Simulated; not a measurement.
MgSe:

```xyz
2
Lattice="0.0000 2.9689 2.9689 2.9689 0.0000 2.9689 2.9689 2.9689 0.0000" Properties=species:S:1:pos:R:3 pbc="T T T"
Se    4.4534    4.4534    4.4534
Mg    0.0000    0.0000    0.0000
```

The cell comes from a database or a generator and needn't be the stable form of this composition.

* Program: an electronic-structure code
* Task: relaxation of cell and atoms
* Functional: HF
* Potentials or basis: built-in PAW
* Cutoff: 420 eV (not typed: the program's choice for these potentials)
* k mesh: 4 × 4 × 4
* Occupations: fermi-dirac, width 0.05 eV
* Spin: no spin polarisation

At the start: volume 26.17 Å³/atom.

Problem. Where does the relaxation end?

Solution. It ends after 4 steps and the volume is 27.57 Å³/atom (+5.3 %); space group F-43m (No. 216, to 0.05 Å).

The path:
```tsv
step	energy change (eV)	largest force (eV/Å)	volume (Å³)
1	0.0000	0.0000	52.34
2	-0.0225	0.0000	55.20
3	-0.0225	0.0000	55.14
4	-0.0234	0.0000	55.14
```

Final structure:
```xyz
2
Lattice="0.0000 3.0209 3.0209 3.0209 0.0000 3.0209 3.0209 3.0209 0.0000" Properties=species:S:1:pos:R:3 pbc="T T T"
Se    4.5313    4.5313    4.5313
Mg    0.0000    0.0000    0.0000
```

Caveat: the k mesh is coarse (spacing up to 0.46 Å⁻¹), so the values aren't converged, least of all with exact exchange; the plane-wave basis is chosen anew once the cell has moved, so the energies of steps on either side of that aren't comparable; the PAW data sets come from PBE, with cores solved anew for the run's functional, which leaves a small shift of forces and pressure.

Cost: a run of the HF cell relaxation behind this (2 atoms in its input) took 35 s (wall time) on 2 threads of AMD EPYC 7R32 (Zen 2), with a peak memory of 0.77 GiB. Launch command: `dft run input.yaml --threads 2 --pin off --max-ram 5632MiB --backend cpu --events-out ev --progress --plain --runs-dir out`. The host was shared with other jobs. The program was a development build.
